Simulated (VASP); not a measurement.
Zr3Si:

```xyz
8
Lattice="6.1174 0.0000 0.0000 -3.0587 5.2978 0.0000 0.0000 0.0000 4.9711" Properties=species:S:1:pos:R:3 pbc="T T T"
Zr    0.0000    1.8302    1.2428
Zr   -1.4737    4.3827    1.2428
Zr    1.4737    4.3827    1.2428
Zr    3.0587    3.4676    3.7283
Zr    4.5324    0.9151    3.7283
Zr    1.5850    0.9151    3.7283
Si    0.0000    3.5319    3.7283
Si    3.0587    1.7659    1.2428
```

The cell comes from a database or a generator and needn't be the stable form of this composition.

| Item | Value |
| --- | --- |
| Program | VASP 6.6.1 |
| Task | single point |
| Functional | PBE |
| Potentials or basis | VASP PAW PBE potentials, release 64 (Zr_sv, Si) |
| Cutoff | 520 eV |
| k mesh | 5 × 5 × 6 |
| Occupations | fermi-dirac, width 0.05 eV |
| Spin | no spin polarisation |

On this cell: pressure -0.8 GPa; largest force 0.082 eV/Å; band gap on the k mesh none (metal or under the smearing width).

The same run follows on a disturbed copy (atoms moved at random, drawn with an rms of 0.05 Å):

```
Zr Si
1.0
     6.11738    0.00000    0.00000
    -3.05869    5.29781    0.00000
     0.00000    0.00000    4.97109
Zr Si
6 2
Direct
  0.16569 0.34588 0.24477
  0.16583 0.82116 0.24708
  0.65359 0.81810 0.24896
  0.83478 0.66012 0.74951
  0.83219 0.17461 0.75052
  0.34448 0.17279 0.74638
  0.32776 0.66068 0.74119
  0.66771 0.33659 0.24401
```

Task: What changes?

Result: The energy (extrapolated to zero smearing) moves by +4.7 meV/atom; pressure -0.7 GPa; largest force 0.461 eV/Å; band gap on the k mesh none (metal or under the smearing width).

Forces on the atoms (eV/Å):
```
Zr   0.277 -0.366  0.040
Zr   0.085  0.280 -0.044
Zr  -0.280  0.270 -0.003
Zr  -0.121 -0.224 -0.047
Zr  -0.205 -0.120 -0.119
Zr   0.151  0.168 -0.045
Si   0.124  0.179  0.135
Si  -0.031 -0.187  0.083
```

Stress tensor (GPa, compression positive):
```
-0.25  0.31  0.01
 0.31 -1.12  0.03
 0.01  0.03 -0.69
```

Run times: of two timed runs behind this (PBE single point; inputs of 8 atoms), the shorter took 88 s of wall time and the longer 6.3 min, on one MPI rank of Intel Xeon 6975P-C (Granite Rapids). Launch command: `mpirun -np 1 vasp_std > vasp.out`. The hosts were shared with other jobs.
